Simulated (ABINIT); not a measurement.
# Pt (Im-3m) in ABINIT: settings compared

Aim: see how the results for Pt move with the level of theory and the settings. Levels: LDA, PBEsol, r2SCAN. Tasks: equation of state.

All numbers are computed with ABINIT 10.8.3 (patched build); they aren't measurements. Logs are shortened: lines on timing, memory, paths and dates and some standing lists are left out, and cuts for length are marked. The log counts tension as positive stress, the text compression.

## 1. The crystal as given

Symmetry: Im-3m, No. 229, cubic system. The conventional cell has a = 3.168 Å, b = 3.168 Å, c = 3.168 Å, α = 90.00°, β = 90.00°, γ = 90.00°. Around Pt (site symmetry m-3m) lie 8 Pt at 2.74 Å.

This isn't the form of Pt at room conditions, which is fcc.

## 2. Equation of state, LDA

Contents of run.abi:

```
# Datasets: one volume each
ndtset 7
getwfk -1
scalecart1 3*0.9795861087
scalecart2 3*0.9864848297
scalecart3 3*0.9932883884
scalecart4 3*1.0000000000
scalecart5 3*1.0066227096
scalecart6 3*1.0131594038
scalecart7 3*1.0196128224

# Pseudopotentials
pp_dirpath "./"
pseudos "Pt.LDA_PW-JTH.xml"

# Structure
acell 2.7439495304 2.7439495304 2.7439495304 Angstrom
rprim
    -0.5773502692     0.5773502692     0.5773502692
     0.5773502692    -0.5773502692     0.5773502692
     0.5773502692     0.5773502692    -0.5773502692
ntypat 1
znucl 78
natom 1
typat 1
xred
     0.0000000000     0.0000000000     0.0000000000

# Plane-wave basis
ecut 16.0
pawecutdg 32.0

# k points
kptopt 1
ngkpt 12 12 12
nshiftk 1
shiftk 0.0 0.0 0.0

# Exchange and correlation
ixc 7

# Bands and occupations
nband 9
occopt 3
tsmear 0.05 eV

# SCF cycle
nstep 100
tolvrs 1.0e-9

# Output
iomode 3
prtwf 1
prtden 0
prteig 0
prtebands 0
enunit 2
```

Potentials or basis: JTH PAW LDA v2.0.

Run with:

```sh
$ abinit run.abi > log 2>&1
```

run.abo:

```text
.Version 10.8.3 of ABINIT
 DATASET    1 : space group Im -3 m (#229); Bravais cI (body-center cubic)
================================================================================
 Values of the parameters that define the memory need for DATASET  1.
     intxc =       0    ionmov =       0      iscf =      17    lmnmax =      18
     lnmax =       6     mgfft =      20  mpssoang =       3    mqgrid =    3001
     natom =       1  nloc_mem =       2    nspden =       1   nspinor =       1
    nsppol =       1      nsym =      48    n1xccc =       1    ntypat =       1
    occopt =       3   xclevel =       1
       mpw =         321          nfft =        8000          nkpt =          72
 PAW method is used; the additional fine FFT grid is defined by:
   mgfftf=        27    nfftf =     19683
================================================================================
================================================================================
[... 71 lines left out ...]
 DATASET    7 : space group Im -3 m (#229); Bravais cI (body-center cubic)
================================================================================
 Values of the parameters that define the memory need for DATASET  7.
     intxc =       0    ionmov =       0      iscf =      17    lmnmax =      18
     lnmax =       6     mgfft =      20  mpssoang =       3    mqgrid =    3001
     natom =       1  nloc_mem =       2    nspden =       1   nspinor =       1
    nsppol =       1      nsym =      48    n1xccc =       1    ntypat =       1
    occopt =       3   xclevel =       1
       mpw =         370          nfft =        8000          nkpt =          72
 PAW method is used; the additional fine FFT grid is defined by:
   mgfftf=        30    nfftf =     27000
================================================================================
================================================================================

--------------------------------------------------------------------------------
------------- Echo of variables that govern the present computation ------------
--------------------------------------------------------------------------------
 -outvars: echo values of preprocessed input variables --------
            acell      5.1853131158E+00  5.1853131158E+00  5.1853131158E+00 Bohr
              amu      1.95080000E+02
             ecut      1.60000000E+01 Hartree
           enunit           2
           getwfk          -1
                       outvar_i_n : Printing only first  50 k-points.
              ixc           7
           jdtset        1    2    3    4    5    6    7
                       outvar_i_n : Printing only first  50 k-points.
         kptrlatt       12    0    0      0   12    0      0    0   12
          kptrlen1     6.09535284E+01
          kptrlen2     6.13827927E+01
          kptrlen3     6.18061357E+01
          kptrlen4     6.22237574E+01
          kptrlen5     6.26358473E+01
          kptrlen6     6.30425849E+01
          kptrlen7     6.34441409E+01
            natom           1
            nband           9
           ndtset           7
            ngfft          20      20      20
          ngfftdg1         27      27      27
          ngfftdg2         30      30      30
          ngfftdg3         30      30      30
          ngfftdg4         30      30      30
          ngfftdg5         30      30      30
          ngfftdg6         30      30      30
          ngfftdg7         30      30      30
             nkpt          72
            nstep         100
             nsym          48
           ntypat           1
                       prtocc : prtvol=0, do not print more k-points.
           occopt           3
        pawecutdg      3.20000000E+01 Hartree
           prtden           0
        prtebands           0
           prteig           0
            rprim1    -5.6556430356E-01  5.6556430356E-01  5.6556430356E-01
                       5.6556430356E-01 -5.6556430356E-01  5.6556430356E-01
                       5.6556430356E-01  5.6556430356E-01 -5.6556430356E-01
            rprim2    -5.6954728199E-01  5.6954728199E-01  5.6954728199E-01
                       5.6954728199E-01 -5.6954728199E-01  5.6954728199E-01
                       5.6954728199E-01  5.6954728199E-01 -5.6954728199E-01
            rprim3    -5.7347531844E-01  5.7347531844E-01  5.7347531844E-01
                       5.7347531844E-01 -5.7347531844E-01  5.7347531844E-01
                       5.7347531844E-01  5.7347531844E-01 -5.7347531844E-01
            rprim4    -5.7735026920E-01  5.7735026920E-01  5.7735026920E-01
                       5.7735026920E-01 -5.7735026920E-01  5.7735026920E-01
                       5.7735026920E-01  5.7735026920E-01 -5.7735026920E-01
            rprim5    -5.8117389237E-01  5.8117389237E-01  5.8117389237E-01
                       5.8117389237E-01 -5.8117389237E-01  5.8117389237E-01
                       5.8117389237E-01  5.8117389237E-01 -5.8117389237E-01
            rprim6    -5.8494785453E-01  5.8494785453E-01  5.8494785453E-01
                       5.8494785453E-01 -5.8494785453E-01  5.8494785453E-01
                       5.8494785453E-01  5.8494785453E-01 -5.8494785453E-01
            rprim7    -5.8867373749E-01  5.8867373749E-01  5.8867373749E-01
                       5.8867373749E-01 -5.8867373749E-01  5.8867373749E-01
                       5.8867373749E-01  5.8867373749E-01 -5.8867373749E-01
          spgroup         229
           tolvrs      1.00000000E-09
           tsmear      1.83746611E-03 Hartree
            typat      1
           useylm           1
                       outvars : Printing only first  50 k-points.
            znucl       78.00000

================================================================================

 chkinp: Checking input parameters for consistency, jdtset=   1.

 chkinp: Checking input parameters for consistency, jdtset=   2.

 chkinp: Checking input parameters for consistency, jdtset=   3.

 chkinp: Checking input parameters for consistency, jdtset=   4.
[... 31 lines left out ...]
 getcut: wavevector=  0.0000  0.0000  0.0000  ngfft=  20  20  20
         ecut(hartree)=     16.000   => boxcut(ratio)=   2.19215

 Fine grid specifications (used for densities):

 getcut: wavevector=  0.0000  0.0000  0.0000  ngfft=  27  27  27
         ecut(hartree)=     32.000   => boxcut(ratio)=   2.01306

--- Pseudopotential description ------------------------------------------------
- pspini: atom type   1  psp file is ./Pt.LDA_PW-JTH.xml
 Pseudopotential format is: paw10
 basis_size (lnmax)=  6 (lmn_size= 18), orbitals=   0   0   1   1   2   2
 Spheres core radius: rc_sph= 2.51621648
 Shapefunction is SIN type: shapef(r)=[sin(pi*r/rshp)/(pi*r/rshp)]**2
 Radius for shape functions =  2.25451594
 Compensation charge density is not taken into account in XC energy/potential

   3.06778918E+02                                ecore*ucvol(ha*bohr**3)
--------------------------------------------------------------------------------

================================================================================

--- !BeginCycle
iteration_state: {dtset: 1, }
solver: {iscf: 17, nstep: 100, nline: 4, wfoptalg: 10, }
tolerances: {tolvrs: 1.00E-09, }
...

     iter   Etot(hartree)      deltaE(h)  residm     nres2
 ETOT  1  -27.079989382320    -2.708E+01 3.943E-01 7.005E+00
 ETOT  2  -27.213331877544    -1.333E-01 2.482E-02 3.810E+00
 ETOT  3  -27.185464147388     2.787E-02 7.625E-03 5.116E-01
 ETOT  4  -27.186031900230    -5.678E-04 2.829E-03 2.925E-01
 ETOT  5  -27.184845892634     1.186E-03 9.616E-04 5.950E-02
 ETOT  6  -27.184957474696    -1.116E-04 7.877E-04 4.626E-02
 ETOT  7  -27.185040914302    -8.344E-05 4.639E-04 6.692E-02
 ETOT  8  -27.187604920914    -2.564E-03 4.207E-04 7.525E-01
 ETOT  9  -27.184797553756     2.807E-03 3.113E-04 9.326E-03
 ETOT 10  -27.185154096375    -3.565E-04 1.367E-04 8.874E-02
[... 1298 lines left out ...]
 Cartesian components of stress tensor (hartree/bohr^3)
  sigma(1 1)=  8.84263098E-04  sigma(3 2)=  0.00000000E+00
  sigma(2 2)=  8.84263098E-04  sigma(3 1)=  0.00000000E+00
  sigma(3 3)=  8.84263098E-04  sigma(2 1)=  0.00000000E+00

-Cartesian components of stress tensor (GPa)         [Pressure= -2.6016E+01 GPa]
- sigma(1 1)=  2.60159185E+01  sigma(3 2)=  0.00000000E+00
- sigma(2 2)=  2.60159185E+01  sigma(3 1)=  0.00000000E+00
- sigma(3 3)=  2.60159185E+01  sigma(2 1)=  0.00000000E+00

== END DATASET(S) ==============================================================
================================================================================

 -outvars: echo values of variables after computation  --------
            acell      5.1853131158E+00  5.1853131158E+00  5.1853131158E+00 Bohr
           etotal1    -2.7184859997E+01
           etotal2    -2.7184633095E+01
           etotal3    -2.7184003001E+01
           etotal4    -2.7183021641E+01
           etotal5    -2.7181734117E+01
           etotal6    -2.7180179319E+01
           etotal7    -2.7178393708E+01
            fcart1    -0.0000000000E+00 -0.0000000000E+00 -0.0000000000E+00
            fcart2    -0.0000000000E+00 -0.0000000000E+00 -0.0000000000E+00
            fcart3    -0.0000000000E+00 -0.0000000000E+00 -0.0000000000E+00
            fcart4    -0.0000000000E+00 -0.0000000000E+00 -0.0000000000E+00
            fcart5    -0.0000000000E+00 -0.0000000000E+00 -0.0000000000E+00
            fcart6    -0.0000000000E+00 -0.0000000000E+00 -0.0000000000E+00
            fcart7    -0.0000000000E+00 -0.0000000000E+00 -0.0000000000E+00
            rprim1    -5.6556430356E-01  5.6556430356E-01  5.6556430356E-01
                       5.6556430356E-01 -5.6556430356E-01  5.6556430356E-01
                       5.6556430356E-01  5.6556430356E-01 -5.6556430356E-01
            rprim2    -5.6954728199E-01  5.6954728199E-01  5.6954728199E-01
                       5.6954728199E-01 -5.6954728199E-01  5.6954728199E-01
                       5.6954728199E-01  5.6954728199E-01 -5.6954728199E-01
            rprim3    -5.7347531844E-01  5.7347531844E-01  5.7347531844E-01
                       5.7347531844E-01 -5.7347531844E-01  5.7347531844E-01
[... 9 lines left out ...]
                       5.8494785453E-01  5.8494785453E-01 -5.8494785453E-01
            rprim7    -5.8867373749E-01  5.8867373749E-01  5.8867373749E-01
                       5.8867373749E-01 -5.8867373749E-01  5.8867373749E-01
                       5.8867373749E-01  5.8867373749E-01 -5.8867373749E-01
           strten1     3.0924128060E-06  3.0924128060E-06  3.0924128060E-06
                       0.0000000000E+00  0.0000000000E+00  0.0000000000E+00
           strten2     2.0799830499E-04  2.0799830499E-04  2.0799830499E-04
                       0.0000000000E+00  0.0000000000E+00  0.0000000000E+00
           strten3     3.8305821047E-04  3.8305821047E-04  3.8305821047E-04
                       0.0000000000E+00  0.0000000000E+00  0.0000000000E+00
           strten4     5.3508361264E-04  5.3508361264E-04  5.3508361264E-04
                       0.0000000000E+00  0.0000000000E+00  0.0000000000E+00
           strten5     6.6845846209E-04  6.6845846209E-04  6.6845846209E-04
                       0.0000000000E+00  0.0000000000E+00  0.0000000000E+00
           strten6     7.8359990685E-04  7.8359990685E-04  7.8359990685E-04
                       0.0000000000E+00  0.0000000000E+00  0.0000000000E+00
           strten7     8.8426309827E-04  8.8426309827E-04  8.8426309827E-04
                       0.0000000000E+00  0.0000000000E+00  0.0000000000E+00
 Calculation completed.
```

It took 53 s on 1 thread of Intel Xeon Platinum 8488C (Sapphire Rapids), shared host; peak memory 0.11 GiB.

Results:

```yaml
Equilibrium_volume: "14.95 Å³/atom (rough: see the caveat)"
Bulk_modulus: 297 GPa (rough)
```

Energy against volume, from the lowest point:
| volume (Å³/atom) | energy (meV/atom) |
| --- | --- |
| 14.950 | 0.00 |
| 15.268 | 6.17 |
| 15.586 | 23.32 |
| 15.904 | 50.02 |
| 16.222 | 85.06 |
| 16.540 | 127.37 |
| 16.858 | 175.96 |

Caveat: pressures at fixed basis lie under the slope of the energies; the minimum lies near or beyond the end of the volumes run. The run has no spin-orbit coupling, so splittings on Pt are missing.

## 3. Equation of state, PBEsol

run.abi: that of step 2 with these lines changed.

```diff
@@ -13,3 +13,3 @@
 pp_dirpath "./"
-pseudos "Pt.LDA_PW-JTH.xml"
+pseudos "Pt.GGA_PBE-JTH.xml"
 
@@ -31,2 +31,3 @@
 pawecutdg 32.0
+pawxcdev 0
 
@@ -39,3 +40,3 @@
 # Exchange and correlation
-ixc 7
+ixc -116133
```

Potentials or basis: JTH PAW PBE v2.0.

Run with:

```sh
$ abinit run.abi > log 2>&1
```

run.abo:

```text
.Version 10.8.3 of ABINIT
 DATASET    1 : space group Im -3 m (#229); Bravais cI (body-center cubic)
================================================================================
 Values of the parameters that define the memory need for DATASET  1.
     intxc =       0    ionmov =       0      iscf =      17    lmnmax =      18
     lnmax =       6     mgfft =      20  mpssoang =       3    mqgrid =    3001
     natom =       1  nloc_mem =       2    nspden =       1   nspinor =       1
    nsppol =       1      nsym =      48    n1xccc =       1    ntypat =       1
    occopt =       3   xclevel =       2
       mpw =         321          nfft =        8000          nkpt =          72
 PAW method is used; the additional fine FFT grid is defined by:
   mgfftf=        27    nfftf =     19683
================================================================================
================================================================================
[... 71 lines left out ...]
 DATASET    7 : space group Im -3 m (#229); Bravais cI (body-center cubic)
[... 1462 lines left out ...]
            fcart6    -0.0000000000E+00 -0.0000000000E+00 -0.0000000000E+00
            fcart7    -0.0000000000E+00 -0.0000000000E+00 -0.0000000000E+00
            rprim1    -5.6556430356E-01  5.6556430356E-01  5.6556430356E-01
                       5.6556430356E-01 -5.6556430356E-01  5.6556430356E-01
                       5.6556430356E-01  5.6556430356E-01 -5.6556430356E-01
[... 17 lines left out ...]
                       5.8867373749E-01  5.8867373749E-01 -5.8867373749E-01
           strten1    -2.1854913132E-04 -2.1854913132E-04 -2.1854913132E-04
                       0.0000000000E+00  0.0000000000E+00  0.0000000000E+00
           strten2    -3.3875922943E-06 -3.3875922943E-06 -3.3875922943E-06
                       0.0000000000E+00  0.0000000000E+00  0.0000000000E+00
           strten3     1.8125289136E-04  1.8125289136E-04  1.8125289136E-04
                       0.0000000000E+00  0.0000000000E+00  0.0000000000E+00
           strten4     3.4215050427E-04  3.4215050427E-04  3.4215050427E-04
                       0.0000000000E+00  0.0000000000E+00  0.0000000000E+00
           strten5     4.8389023855E-04  4.8389023855E-04  4.8389023855E-04
                       0.0000000000E+00  0.0000000000E+00  0.0000000000E+00
           strten6     6.0673546895E-04  6.0673546895E-04  6.0673546895E-04
                       0.0000000000E+00  0.0000000000E+00  0.0000000000E+00
           strten7     7.1450663823E-04  7.1450663823E-04  7.1450663823E-04
                       0.0000000000E+00  0.0000000000E+00  0.0000000000E+00
 Calculation completed.
```

It took 81 s on 1 thread of Intel Xeon Platinum 8488C (Sapphire Rapids), shared host; peak memory 0.13 GiB.

What came out:

```yaml
Equilibrium_volume: 15.28 Å³/atom
Bulk_modulus: 278 GPa
Pressure_derivative_of_the_bulk_modulus: 5.4
```

Energy against volume, from the lowest point:
```
volume (Å³/atom)  energy (meV/atom)
          14.950               6.44
          15.268               0.00
          15.586               5.10
          15.904              20.29
          16.222              44.32
          16.540              76.08
          16.858             114.56
```

Caveat: pressures at fixed basis lie under the slope of the energies; the PAW data sets were made with another functional, which shifts forces and pressure a little. Spin-orbit coupling is left out, which matters for the levels of Pt.

[end of part 1 of 2]
